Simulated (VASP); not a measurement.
Write the native input for VASP 6.6.1 that does the following.

```
Task                   : single point
Functional             : PBE
Potentials or basis    : VASP PAW PBE potentials, release 64 (Sc_sv, B)
Cutoff                 : 520 eV
k mesh                 : 6 × 6 × 6
Occupations            : gaussian, width 0.1 eV
Spin                   : no spin polarisation
Dipole correction      : no
Further INCAR settings : ALGO = Normal; EDIFF = 1e-06; NBANDS = 16
```

The structure of ScB2 lies in POSCAR:

```
ScB2
1.0
    3.1790098481      0.0000000000      0.0000000000
   -1.5895049241      2.7531032874      0.0000000000
    0.0000000000      0.0000000000      3.7007636361
Sc B
1 2
Direct
    0.0000000000      0.0000000000      0.0000000000
    0.3333333333      0.6666666667      0.5000000000
    0.6666666667      0.3333333333      0.5000000000
```

The cell isn't the ideal one: Y replaced by Sc, lengths x 0.966, strained and moved within the space group.

The input as run:

INCAR

```
SYSTEM = ScB2
ALGO = Normal
EDIFF = 1E-6
ENCUT = 520
GGA = PE
ISIF = 2
ISMEAR = 0
LASPH = .True.
LCHARG = .False.
LREAL = .False.
LWAVE = .False.
NBANDS = 16
NELM = 100
PREC = Accurate
SIGMA = 0.1
```

KPOINTS

```
k-points
0
Gamma
  6 6 6
  0 0 0
```

Potentials or basis: VASP PAW PBE potentials, release 64 (Sc_sv, B).

The run is started by

```console
$ cat potpaw_PBE.64/Sc_sv/POTCAR potpaw_PBE.64/B/POTCAR > POTCAR
$ mpirun -np 1 vasp_std > vasp.out
```

Results of the run:

```
Pressure               : -11.0 GPa
Band gap on the k mesh : none (metal or under the smearing width)
```

Caveat: the k mesh is coarse (spacing up to 0.38 Å⁻¹), so the values aren't converged.

Wall time 5.6 s on 1 thread of Intel(R) Xeon(R) 6975P-C (Granite Rapids) (shared host), peak memory 0.14 GiB.
